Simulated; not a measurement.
Input and command of a calculation (plane waves; scalar-relativistic PAW potentials unless the input names others):

```yaml
crystal:
  lattice:
    - [4.012545655, 0.0, 0.0]
    - [0.0, 5.674596485, 0.0]
    - [0.0, 0.0, 26.1188184826]
  atoms:
    - { symbol: Al, position: [0.5, 0.5, 0.325435854] }
    - { symbol: As, position: [0.0, 0.25, 0.325435854] }
    - { symbol: Al, position: [0.0, 0.0, 0.4022491612] }
    - { symbol: As, position: [0.5, 0.75, 0.4022491612] }
    - { symbol: Al, position: [0.5, 0.4951672621, 0.4808003993] }
    - { symbol: As, position: [0.0, 0.2310755188, 0.4848012074] }
    - { symbol: Al, position: [0.0, -0.1841950254, 0.519278171] }
    - { symbol: As, position: [0.5, 0.8315519573, 0.5895580311] }
    - { symbol: C, position: [0.5, 0.631854784, 0.6374008508], spin: 1.0 }
    - { symbol: H, position: [0.5, 0.484982057, 0.6640691603] }
basis:
  ecutwfc: 420
  ecutrho_ratio: 8
kpoints:
  mp_grid: { grid: [7, 5, 1] }
hamiltonian:
  xc: pbesol
scf:
  occupations: { method: fermi_dirac, width: 0.001 }
output:
  forces: true
  eigenvalues: true
magnetization:
  spin_polarized: true
efield:
  axis: 3
  dipole_correction: true
  ramp_width: 0.04
total_charge: 1
```

```bash
dft run input.yaml --threads 2 --pin off --max-ram 5120MiB --backend cpu --events-out ev --progress --plain --runs-dir out
```

Abridged log:
```
Error: efield: with total_charge ≠ 0 without external_charges — the saw-weighted dipole of a charged cell depends on the ramp position (the isolated-slab reference a dipole correction restores does not exist for a charged slab), so the field energy is ill-defined under the jellium convention; neutralise the cell or drop the efield: block, which crystal.periodic lets a charged slab do
```

Apart from outputs, empty bands and the relaxation, which only the reference makes, the input differs from a reference run on usual settings in basis.ecutrho_ratio: not typed → 8; total_charge: not typed → 1; scf.occupations.method: "gaussian" → "fermi_dirac"; scf.occupations.width: 0.05 → 0.001. The reference, at the same geometry, ended its own course with largest force 1.574 eV/Å (on an atom or along a direction that it held fixed), no gap on the mesh. The program refused this input.